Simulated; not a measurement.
# Pa (I4/mmm): notebook

Aim: see how the results for Pa move with the level of theory and the settings. Levels: PBE+U, PBE. Tasks: single point.

Program: an electronic-structure code. These are calculated values, not measurements. Logs are shortened: lines on timing, memory, paths and dates and some standing lists are left out, and cuts for length are marked.

## Step 1: The structure

It takes space group I4/mmm (No. 139, tetragonal). Conventional cell: a = 3.925 Å, b = 3.925 Å, c = 3.238 Å, α = 90.00°, β = 90.00°, γ = 90.00°. Around Pa (site symmetry 4/mmm) lie 10 Pa at 3.21 to 3.24 Å.

## Step 2: Single point, PBE+U

input.yaml reads:

```yaml
crystal:
  lattice:
    - [-1.9625, 1.9625, 1.619]
    - [1.9625, -1.9625, 1.619]
    - [1.9625, 1.9625, -1.619]
  atoms:
    - { symbol: Pa, position: [0.0, 0.0, 0.0] }
hamiltonian:
  xc: pbe
  pseudopotentials: { kind: paw }
  hubbard: { sites: [{ species: Pa, l: f, u_eff: 8.0 }] }
kpoints:
  mp_grid: { grid: [11, 11, 11] }
scf:
  occupations: { method: fermi_dirac, width: 0.05 }
output:
  forces: true
  stress: true
  eigenvalues: true
  write_density: true
  write_potential: true
  elf: true
  volumetric_format: npy
```

Potentials or basis: built-in PAW.

Started as:

```sh
dft run input.yaml --threads 2 --pin off --max-ram 5632MiB --backend cpu --events-out ev --progress --plain --runs-dir out
```

Output:

```text
Warning: RAYON_NUM_THREADS=2 ignored (pool sized by the plan → 2); use --threads N
Pa: projections on atomic orbitals take those of the free atom [Xe 4f14 5d10] 5f2 6s2 6p6 6d1 7s2, of charge +0.00 (hamiltonian.pseudopotentials.projection_atoms); the dataset's partial waves leave at most 6.5e-5 of an orbital's norm unspanned inside its sphere
band count auto-derived: 16, from the close of a first SCF at 11 (N_el = 13.0; filled up to band 7; 11 by the electrons, moments and atoms)
Engine: dft, aarch64-unknown-linux-gnu
Pseudopotentials: kind: paw
Pseudopotential: Pa, paw, valence charge 13, recommended cutoff 420 eV (normal), Pa.paw
Functional definition: PBE
  parameter kappa = 0.804
  parameter beta = 0.06672455060314922
  exchange = pbe_x(kappa = kappa, mu = beta*pi^2/3)
  correlation = pbe_c(beta = beta)
Crystal: 1 atoms, lattice volume = 24.942 Å³
Basis set: ecut = 420 eV, 513 PW (Γ), exchange–correlation on 48×48×48 points (8 copies of the dense FFT grid, shifted against one another)
Bands: 11, of which v1, the nominal top of the filled ones, is band 7 counted from 1 (6 counted from 0)
Symmetry: 16 space group operations
Space group: I4/mmm (ITA 139), of the structure as read, at distance tolerance 2.9e-5 Å
k-points: 126 of 1331
Non-local potential: Pa, projectors of the file, l = 0: 3, l = 1: 2, l = 2: 2, l = 3: 3
PAW form: soft (Blöchl's): semilocal exchange-correlation on the pseudo side does not see the compensation charge
PAW one-centre angular grid: Pa, 590 points (default); XC on 64 Gauss nodes
Initial density: superposition of atomic densities (chi_scale 0.1, normalization cell)
Initial wavefunctions: pseudopotential atomic-orbital guess
Functional: x = pbe(κ = 0.804, μ = 0.2195149727645171), c = pbe(β = 0.06672455060314922)
SCF iter   1: F=—  HF=-13645.252739 eV  |F-HF|=—  |Δ(HF+E_count)|=         —  Δρ=1.25e-1  dr2=4.46e0  ethr=3.10e-3  ⟨swp⟩=5.0  Hψ=7248  notcnv=0
preconditioner: auto → none  [metal: Δε(μ)=0.045 eV  Ē_g=14.496 eV  σ=0.050 eV  W_gap=0.22  n_scr=4 (ndim 8)  ℏωp=24.7 eV  f_vac=0.000  D(μ)=0.86/eV (n_scr^D=4)  sad-step TF]
SCF iter   2: F=—  HF=-13644.225712 eV  |F-HF|=—  |Δ(HF+E_count)|=    1.03e0  Δρ=7.39e-2  dr2=1.56e0  ethr=3.10e-3  ⟨swp⟩=2.6  Hψ=3881  notcnv=0  defer=15
SCF iter   3: F=—  HF=-13643.505919 eV  |F-HF|=—  |Δ(HF+E_count)|=   7.20e-1  Δρ=1.66e-2  dr2=6.97e-2  ethr=3.10e-3  ⟨swp⟩=5.3  Hψ=4295  notcnv=0  defer=16
SCF iter   4: F=—  HF=-13643.523808 eV  |F-HF|=—  |Δ(HF+E_count)|=   1.79e-2  Δρ=9.54e-4  dr2=7.97e-5  ethr=5.36e-4  ⟨swp⟩=2.9  Hψ=3506  notcnv=0  defer=13
SCF iter   5: F=—  HF=-13643.525240 eV  |F-HF|=—  |Δ(HF+E_count)|=   1.43e-3  Δρ=1.35e-3  dr2=4.62e-4  ethr=6.13e-7  ⟨swp⟩=3.0  Hψ=3268  notcnv=0  defer=8
SCF iter   6: F=—  HF=-13643.525314 eV  |F-HF|=—  |Δ(HF+E_count)|=   7.43e-5  Δρ=3.96e-4  dr2=3.70e-5  ethr=6.13e-7  ⟨swp⟩=2.7  Hψ=2905  notcnv=0  defer=8
SCF iter   7: F=—  HF=-13643.525312 eV  |F-HF|=—  |Δ(HF+E_count)|=   2.64e-6  Δρ=3.89e-5  dr2=4.27e-7  ethr=2.84e-7  ⟨swp⟩=2.0  Hψ=2257  notcnv=0  defer=7
SCF iter   8: F=-13643.525311 eV  HF=-13643.525312 eV  |F-HF|=1.98e-8  |Δ(HF+E_count)|=   8.14e-8  Δρ=1.26e-5  dr2=4.19e-8  ethr=7.69e-10  ⟨swp⟩=8.1  Hψ=8944  notcnv=0
SCF 1, on 11 bands, converged in 8 iterations: F = -13643.525311 eV; the run's SCF on all bands comes behind
The result of the SCF on 11 bands, without a stress, told ahead of the SCF on all bands, whose result is the run's:
SCF converged after 8 iterations
Free energy (F): -13643.525311 eV
Harris-Foulkes:  -13643.525312 eV  (|F-HF|=1.98e-8)
Internal energy: -13643.515070 eV  (E = F + TS)
E sigma→0 (E₀):  -13643.520191 eV
Entropy (-TS):   -0.010242 eV (-10.242 meV/atom)
Fermi energy:    21.404229 eV
--- Per-component energies (eV) ---
  E_band       = 56.679630
  E_kinetic    = 255.076493
  E_local      = -257.969638  (includes V_loc(G=0)·N_el)
  E_nonlocal   = 165.107904
  E_hartree    = 81.576972
  E_xc         = -243.740450
  E_vxc        = -189.131188  (∫ρ·V_xc dr)
  E_hubbard    = 2.595279  (on-site DFT+U / exact-exchange correction)
  E_vhub       = 2.408289  (the Hubbard potential's part of the band-sum identity)
  E_paw        = -12445.060249  (= ΣΔE_a)
  E_vpaw       = -81.962595  (= ΣTr[D̂ρ^β])
  E_aug_tail   = 0.000002  (compensation charges beyond the density's cutoff)
  E_ewald      = -1201.101381
  E_smearing   = -0.010242  (= −TS)
  E_closure    = 0.000000  (closes the sum)
  Σ components = -13643.525311   (vs F -13643.525311, Δ=0.00e0)
--- Forces (eV/Å), atoms counted from 1 ---
  atom   1  Pa     0.00000000     0.00000000     0.00000000
  max |Σ_I F_I| component: 9.86e-32 eV/Å
--- Band table (eV; the first three rows and the last of 126) ---
  k-point 0: bands = ["-23.2243", "2.5122", "2.5122", "2.8982", "15.4532", "19.7718", "21.6913", "21.6913", "22.6462", "22.9201", "22.9748"]
  k-point 1: bands = ["-23.1956", "2.1609", "2.5280", "2.8343", "15.8869", "19.8960", "21.4911", "21.6684", "22.5441", "22.8764", "23.0863"]
  k-point 2: bands = ["-23.1186", "1.3177", "2.5708", "2.6695", "16.7430", "20.2927", "21.4887", "21.6200", "22.0866", "23.2225", "23.2544"]
  k-point 125: bands = ["-22.5486", "0.0021", "0.0329", "1.4468", "16.3457", "16.7987", "22.7567", "23.0785", "23.1064", "23.5597", "23.8345"]
Bands: 16, of which v1, the nominal top of the filled ones, is band 7 counted from 1 (6 counted from 0)
Initial density: handed on by an earlier stage of this run
iter 1 solved again at ethr=2.36e-9 eV; its pass at ethr=3.10e-3 eV (dr2=3.07e-7 eV) is discarded
SCF iter   1: F=—  HF=-13643.525311 eV  |F-HF|=—  |Δ(HF+E_count)|=         —  Δρ=1.26e-5  dr2=4.18e-8  ethr=2.36e-9  ⟨swp⟩=4.4  Hψ=17798  notcnv=0
preconditioner: auto → none  [metal: Δε(μ)=0.026 eV  Ē_g=14.795 eV  σ=0.050 eV  W_gap=0.13  n_scr=4 (ndim 8)  ℏωp=24.7 eV  f_vac=0.000  D(μ)=1.26/eV (n_scr^D=12)]
SCF iter   2: F=-13643.525311 eV  HF=-13643.525311 eV  |F-HF|=2.43e-9  |Δ(HF+E_count)|=   2.57e-7  Δρ=2.18e-6  dr2=3.78e-10  ethr=3.22e-10  ⟨swp⟩=9.8  Hψ=11279  notcnv=0
SCF 2 converged in 2 iterations: F = -13643.525311 eV  dr2 = 3.78e-10
SCF converged after 10 iterations (8 of them on 11 bands)
Free energy (F): -13643.525311 eV
Harris-Foulkes:  -13643.525311 eV  (|F-HF|=2.43e-9)
Internal energy: -13643.515071 eV  (E = F + TS)
E sigma→0 (E₀):  -13643.520191 eV
Entropy (-TS):   -0.010241 eV (-10.241 meV/atom)
Fermi energy:    21.404299 eV
--- Per-component energies (eV) ---
  E_band       = 56.681183
  E_kinetic    = 255.075545
  E_local      = -257.965511  (includes V_loc(G=0)·N_el)
  E_nonlocal   = 165.105410
  E_hartree    = 81.575191
  E_xc         = -243.740349
  E_vxc        = -189.131150  (∫ρ·V_xc dr)
  E_hubbard    = 2.595163  (on-site DFT+U / exact-exchange correction)
  E_vhub       = 2.408129  (the Hubbard potential's part of the band-sum identity)
  E_paw        = -12445.059139  (= ΣΔE_a)
  E_vpaw       = -81.961676  (= ΣTr[D̂ρ^β])
  E_aug_tail   = 0.000002  (compensation charges beyond the density's cutoff)
  E_ewald      = -1201.101381
  E_smearing   = -0.010241  (= −TS)
  E_closure    = 0.000000  (closes the sum)
  Σ components = -13643.525311   (vs F -13643.525311, Δ=0.00e0)
--- Forces (eV/Å), atoms counted from 1 ---
  atom   1  Pa     0.00000000     0.00000000     0.00000000
  max |Σ_I F_I| component: 9.86e-32 eV/Å
--- Stress (GPa, compression-positive) ---
       22.550897       0.000000       0.000000
        0.000000      22.550897       0.000000
        0.000000       0.000000      29.946803
  P = ⅓ Tr σ = 25.0162 GPa (250.162 kbar)
--- Band table (eV; the first three rows and the last of 126) ---
  k-point 0: bands = ["-23.2240", "2.5124", "2.5124", "2.8984", "15.4532", "19.7719", "21.6914", "21.6914", "22.6462", "22.9204", "22.9749", "22.9749", "23.8759", "23.8759", "24.7434", "24.7781"]
  k-point 1: bands = ["-23.1954", "2.1611", "2.5281", "2.8345", "15.8869", "19.8960", "21.4912", "21.6685", "22.5443", "22.8765", "23.0864", "23.2638", "23.8463", "23.8741", "24.7643", "25.0078"]
  k-point 2: bands = ["-23.1184", "1.3178", "2.5709", "2.6697", "16.7430", "20.2927", "21.4887", "21.6202", "22.0867", "23.2226", "23.2546", "23.5010", "23.7582", "23.8817", "24.7641", "25.8794"]
  k-point 125: bands = ["-22.5484", "0.0023", "0.0330", "1.4469", "16.3457", "16.7987", "22.7570", "23.0787", "23.1066", "23.5600", "23.8347", "23.8546", "24.3251", "29.1759", "29.2841", "29.4552"]
Occupation matrices written to <dir>
```

v_z.tsv:

```text
# z_ang	v_es[eV]	v_tot[eV]
# format = dft-planar-average/11
# xc	pbe
# density_cutoff_ev	1680
# datasets	Pa=:simpson_from_first_knot:soft
# lattice	-1.962500000	1.962500000	1.619000000
# lattice	1.962500000	-1.962500000	1.619000000
# lattice	1.962500000	1.962500000	-1.619000000
# sites	1
# site	91	0.000000000	0.000000000	0.000000000
0.000000	-3.118740e0	-1.844227e1
0.133879	-2.700813e0	-1.793698e1
0.267758	-1.488673e0	-1.645703e1
0.401637	4.052612e-1	-1.411101e1
0.535516	2.828011e0	-1.107093e1
0.669395	5.616427e0	-7.550605e0
[... 16 lines left out ...]
2.945336	-1.488673e0	-1.645703e1
3.079215	-2.700813e0	-1.793698e1
```

Run time: 3.9 s. Hardware: 2 threads of Arm Neoverse V2, shared host; peak memory 0.36 GiB.

What came out:

| Property | Result |
| --- | --- |
| Free energy | -13643.5253 eV |
| Pressure | 25.0 GPa |
| Band gap on the k mesh | none (metal or under the smearing width) |

Eigenvalues of the final occupation matrices:
| site | spin | trace | eigenvalues |
| --- | --- | --- | --- |
| site 1 | 1 | 0.35 | 0.02 0.03 0.03 0.03 0.03 0.10 0.10 |

Caveat: the magnetic or orbital state may not be the lowest; spin-orbit coupling is left out, which moves the levels of the heavy elements; U without spin polarisation on a metal has little footing; the U is typed as a test and isn't derived for this compound.

## Step 3: Single point, PBE (strained by +1 %)

input.yaml reads:

```yaml
crystal:
  lattice:
    - [-1.9526875, 1.9526875, 1.619]
    - [1.9526875, -1.9526875, 1.619]
    - [1.9723125, 1.9723125, -1.619]
  atoms:
    - { symbol: Pa, position: [0.0, 0.0, 0.0] }
hamiltonian:
  xc: pbe
  pseudopotentials: { kind: paw }
kpoints:
  mp_grid: { grid: [11, 11, 11] }
scf:
  occupations: { method: fermi_dirac, width: 0.05 }
output:
  forces: true
  stress: true
  eigenvalues: true
```

Potentials or basis: built-in PAW.

Started as:

```sh
dft run input.yaml --threads 2 --pin off --max-ram 5632MiB --backend cpu --events-out ev --progress --plain --runs-dir out
```

Run time: 1.8 s. Hardware: 2 threads of Arm Neoverse V2, shared host; peak memory 0.36 GiB.

Results (log left out):

```yaml
Free_energy: -13647.8211 eV
Pressure: -0.9 GPa
Band_gap_on_the_k_mesh: none (metal or under the smearing width)
```

Stress tensor (GPa, compression positive):
```
 0.05 -0.48  0.00
-0.48  0.05  0.00
 0.00  0.00 -2.70
```

Levels at points of the mesh, in eV from the Fermi level:
| k point | band 4 | band 5 | band 6 | band 7 | band 8 | band 9 |
| --- | --- | --- | --- | --- | --- | --- |
| (0.00, 0.00, 0.00) | -16.12 | -4.63 | -0.39 | -0.35 | -0.14 | 0.57 |

Caveat: spin-orbit coupling is left out, which moves the levels of the heavy elements.
